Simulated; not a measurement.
Input and command of a calculation (plane waves; scalar-relativistic PAW potentials unless the input names others):

```yaml
crystal:
  lattice:
    - [4.3893097666, 0.0, 0.0]
    - [0.0, 4.3893097666, 0.0]
    - [0.0, 0.0, 4.3893097666]
  atoms:
    - { symbol: Cs, position: [0.0, 0.0, 0.0] }
    - { symbol: Br, position: [0.5, 0.5, 0.5] }
basis:
  ecutwfc: 420
kpoints:
  mp_grid: { grid: [6, 6, 6] }
hamiltonian:
  xc: lda
scf:
  occupations: { method: gaussian, width: 0.02 }
  max_iter: 2
output:
  forces: true
  eigenvalues: true
  stress: true
```

```bash
dft run input.yaml --threads 1 --pin off --max-ram 2560MiB --backend cpu --events-out ev --progress --plain --runs-dir out
```

Abridged log:
```
Basis set: ecut = 420 eV, 1647 PW (Γ)
Bands: 12, of which v1, the nominal top of the filled ones, is band 8 counted from 1 (7 counted from 0)
Symmetry: 48 space group operations
k-points: 20 of 216
SCF iter   1: F=—  HF=-8202.265635 eV  |F-HF|=—  |Δ(HF+E_count)|=         —  Δρ=3.68e-3  dr2=9.65e-3  ethr=1.77e-3  ⟨swp⟩=5.2  Hψ=3440  notcnv=0
SCF iter   2: F=—  HF=-8202.264023 eV  |F-HF|=—  |Δ(HF+E_count)|=   1.61e-3  Δρ=2.01e-3  dr2=2.71e-3  ethr=6.03e-5  ⟨swp⟩=4.0  Hψ=1518  notcnv=0
```

Problem. What is wrong with this input?

Solution. The fault is too few SCF iterations (scf.max_iter: not typed → 2, the first being the value of the sound run). Setting it back cures it. The log, from which this was withheld above, says: «Error: did not converge after 2 iterations: dr2 = 2.71e-3 (threshold 1.00e-7), under the density mixer `msr1`, which `scf.mixing.algorithm: auto` chose by the deck's other keys (type `scf.mixing.algorithm: msr1` to keep it); raise `scf.max_iter`, which need not help a stalled SCF, or adjust the mixing (`scf.mixing`) or, under a smearing, its width (`scf.occupations.width` …» The run stopped without converging. A reference run from the same start on usual settings converged with pressure -2.34 GPa, largest force 0.000 eV/Å, gap on the mesh 3.86 eV.

Time: 1.1 s on 1 thread of Intel(R) Xeon(R) Platinum 8488C (Sapphire Rapids), on a shared host, peak memory 0.41 GiB.